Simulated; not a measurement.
# Which element took the place of K in K2Te?

```xyz
3
Lattice="0.0000 4.0557 4.0557 4.0557 0.0000 4.0557 4.0557 4.0557 0.0000" Properties=species:S:1:pos:R:3 pbc="T T T"
K     2.0278    2.0278    2.0278
K     6.0835    6.0835    6.0835
Te    0.0000    0.0000    0.0000
```

Computed with plane-wave PAW DFT: PBE, 420 eV cutoff, 6×6×6 Γ-centred mesh, fermi-dirac occupations of width 0.016 eV. Spin: none. Single points at fixed atoms.

Every K was replaced by another element on the same fractional sites, and the cell was resized from 44.47 to 12.90 Å³ an atom (8×8×8 Γ-centred mesh, fermi-dirac occupations of width 0.100 eV).

The runs give:

```csv
quantity,K2Te,the new compound
gap on the mesh (eV),2.24,0.88
pressure (GPa),0.6,1.6
formation energy (eV/atom),-1.032,-0.650
```

Mean Bader charges in e: the swapped site +0.75 → -1.12; Te -1.50 → +2.25.

Q: Which of these is the best guess for the element put in?
A. N
B. O
C. Se
D. B

A: B. The compound is TeO₂. Its O site carries -1.12 e; O has 6 outer electrons, a Pauling electronegativity of 3.44 and a covalent radius of 0.66 Å, against 1, 0.82 and 2.03 Å for K. Se has 6, 2.55 and 1.20 Å; B has 3, 2.04 and 0.84 Å; N has 5, 3.04 and 0.71 Å. Charge, size and the count of electrons narrow the choice, and this is the element that was used.

Origins: K2Te, a database entry at a slightly scaled volume; TeO2, a known structure type with other elements put in, at an estimated volume. An invented cell need not be a known compound.

Caveats: atoms and cells are not relaxed; no spin-orbit coupling, which can shift gaps by tenths of an eV; pressure is positive in compression; a dash marks a value that doesn't apply or isn't given.

Cost: of two timed runs behind this (inputs of 3 atoms), the shorter needed 13 s of wall time and the longer 21 s, on one thread (processor not recorded). The program was a development build.
